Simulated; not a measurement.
CuAgSe: frozen-core PAW against all-electron methods

```
Cu Ag Se
1.0
     4.07000    0.00000    0.00000
     0.00000    4.10500    0.00000
     0.00000    0.00000    6.31000
Cu Ag Se
2 2 2
Direct
  0.00000 0.50000 0.10500
  0.50000 0.00000 0.89500
  0.50000 0.50000 0.44900
  0.00000 0.00000 0.55100
  0.50000 0.50000 0.87300
  0.00000 0.00000 0.12700
```

Atoms are numbered in the order listed.

The geometry is COD entry 9008069, unchecked; take it as a test cell.

Levels of theory: DFT, PBE, PAW with the program's default frozen-core files, scalar-relativistic; DFT, PBE, all-electron PAW with datasets made for the crystal, scalar-relativistic; DFT, PBE, all-electron LAPW, scalar-relativistic.

For PAW: a Γ-centred 9×8×6 k mesh, Fermi–Dirac smearing of 0.05 eV, cutoff 420 eV, no spin polarisation. The crystal-made all-electron datasets (AE datasets) take a cutoff of 360 eV at this cell. LAPW targets a basis error of 1 meV/atom. The runs share mesh, smearing and spin set-up. Plane-wave (PAW) pressures include the program's estimate of the Pulay term.

Stress and pressure are positive in compression.

Levels count from the Fermi level.

```csv
quantity,PAW,AE datasets,LAPW
pressure (GPa),22.54,22.47,22.47
stress xx (GPa),6.93,6.94,6.94
stress yy (GPa),56.12,55.88,55.88
stress zz (GPa),4.57,4.57,4.57
"force on Cu1, z (eV/Å)",0.564,0.571,0.571
"force on Ag3, z (eV/Å)",-0.053,-0.053,-0.053
"force on Se5, z (eV/Å)",-2.332,-2.328,-2.328
highest filled level at T (eV),-0.528,-0.530,-0.529
lowest empty level at T (eV),0.478,0.478,0.478
highest filled level at Y (eV),-0.717,-0.718,-0.718
lowest empty level at Y (eV),1.540,1.542,1.542
highest filled level at U (eV),-1.208,-1.207,-1.207
lowest empty level at U (eV),0.665,0.663,0.663
```

PAW's pressure differs from the LAPW value by +0.07 GPa.

Cost: 3 timed runs behind this (inputs of 6 atoms) took 52 s to 3.8 min of wall time each, on 2 threads (processor not recorded). The program was a development build.
